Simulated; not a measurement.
# Substitutions in C

Theory: DFT LDA, scalar-relativistic, plane waves, PAW. (420 eV cutoff, 18×18×6 k-mesh, Gaussian smearing of 0.10 eV, no spin polarisation)

The relaxed crystal:

```
C
1.0
     1.22277   -2.11674    0.00000
     1.22277    2.11674    0.00000
     0.00000    0.00000    6.73532
C
4
Direct
  0.08330 0.91670 0.75001
  0.58330 0.41670 0.24999
  0.91670 0.08330 0.24999
  0.41670 0.58330 0.75001
```

Each substitution replaces an element on all its sites; cell and atoms are then relaxed within the symmetry of the start. The crystals needn't be the stable forms of their compositions. Mesh and smearing follow each crystal's size and gap, and all runs are without spin polarisation.

Spin-orbit coupling is left out, which matters for the bands and energies of heavy elements.

Task: Rank these by volume per atom, smallest first.
A. Pb (C→Pb)
B. C (the start)
C. B (C→B)
D. Ge (C→Ge)
E. Sn (C→Sn)

Result: C (6.51 Å³), B (8.72 Å³), D (19.74 Å³), E (29.37 Å³), A (31.16 Å³).

Timing: 5 of the runs behind this (LDA cell relaxation; inputs of 4 atoms) took 93 s to 7.8 min of wall time each (median 4.9 min), on one thread of AMD EPYC 7R43 (Zen 3) or Intel Xeon at 2.5 GHz (Skylake/Cascade Lake). The hosts were shared, and the program was a development build.
